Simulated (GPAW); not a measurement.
Wanted: an ASE script for a GPAW 26.7.0 run.

```yaml
Task: relaxation of cell and atoms
Functional: revPBE
Dispersion: D3(BJ)
Potentials_or_basis: the program's PAW data sets (release 1.2.1) made for this functional
Cutoff: 600 eV
Basis: pw
k_mesh: 6 × 6 × 3
Occupations: fermi-dirac, width 0.05 eV
Spin: no spin polarisation
Maxiter: 150
Optimizer: LBFGS
Fmax: 0.05 eV/Å
Max_steps: 100
```

The structure of ZrS2 lies in ZrS2.cif:

```cif
data_ZrS2
_cell_length_a 3.69138255
_cell_length_b 3.69138255
_cell_length_c 6.04107701
_cell_angle_alpha 90.00000000
_cell_angle_beta 90.00000000
_cell_angle_gamma 120.00000000
_space_group_name_H-M_alt 'P1'
_space_group_name_Hall 'P 1'
_space_group_IT_number 1
loop_
_space_group_symop_operation_xyz
'x,y,z'
loop_
_atom_site_label
_atom_site_type_symbol
_atom_site_symmetry_multiplicity
_atom_site_Wyckoff_symbol
_atom_site_fract_x
_atom_site_fract_y
_atom_site_fract_z
_atom_site_occupancy
Zr1 Zr 1 a 0.0000000000 0.0000000000 0.0000000000 1
S1 S 1 a 0.3333333333 0.6666666667 0.2379099700 1
S2 S 1 a 0.6666666667 0.3333333333 0.7620900300 1
```

The cell is a database's computed one.

One way to write it, as run:

run.py

```python
from ase.calculators.mixing import SumCalculator
from ase.filters import FrechetCellFilter
from ase.io import read, write
from ase.optimize import LBFGS
from dftd3.ase import DFTD3
from gpaw import GPAW, PW

atoms = read('ZrS2.cif')

calc = GPAW(mode=PW(600),
            xc='revPBE',
            kpts={'size': (6, 6, 3), 'gamma': True},
            occupations={'name': 'fermi-dirac', 'width': 0.05},
            nbands=24,
            convergence={'density': 1e-05, 'energy': 1e-05},
            maxiter=150,
            txt='gpaw.txt')
atoms.calc = SumCalculator([calc, DFTD3(method='revpbe', damping='d3bj')])
opt = LBFGS(FrechetCellFilter(atoms), trajectory='relax.traj', logfile='-')
done = opt.run(fmax=0.05, steps=100)
calc.write('gs.gpw')
write('result.traj', atoms)
print('Converged:', done)
print('Cell:', atoms.cell.cellpar().round(4))
print('Volume:', round(atoms.get_volume(), 4))
print(atoms.get_scaled_positions().round(5))
```

Potentials or basis: the program's PAW data sets (release 1.2.1) made for this functional, pw.

Launch:

```bash
$ OMP_NUM_THREADS=1 python run.py
```

It gave:

```json
{
  "Relaxed volume": "20.95 Å³/atom",
  "Relaxed cell": "a = 3.614 Å, b = 3.614 Å, c = 5.558 Å, α = 90.00°, β = 90.00°, γ = 120.00°",
  "Space group after relaxing (to 0.05 Å)": "P-3m1 (No. 164)",
  "Energy gained by relaxing": "34.0 meV/atom",
  "Ionic steps": "11",
  "Pressure after relaxing": "-0.1 GPa",
  "Largest force after relaxing": "0.007 eV/Å",
  "Band gap on the k mesh": "0.56 eV, indirect (least direct gap 1.27 eV)",
  "Dispersion energy per atom": "-0.731 eV"
}
```

Caveat: the real-space grid changes only in steps as the cell moves; an odd mesh through Γ misses points on the zone boundary, where band edges often lie.

It took 2.3 min on 1 thread of Arm Neoverse V2 (shared host), peak memory 0.28 GiB.
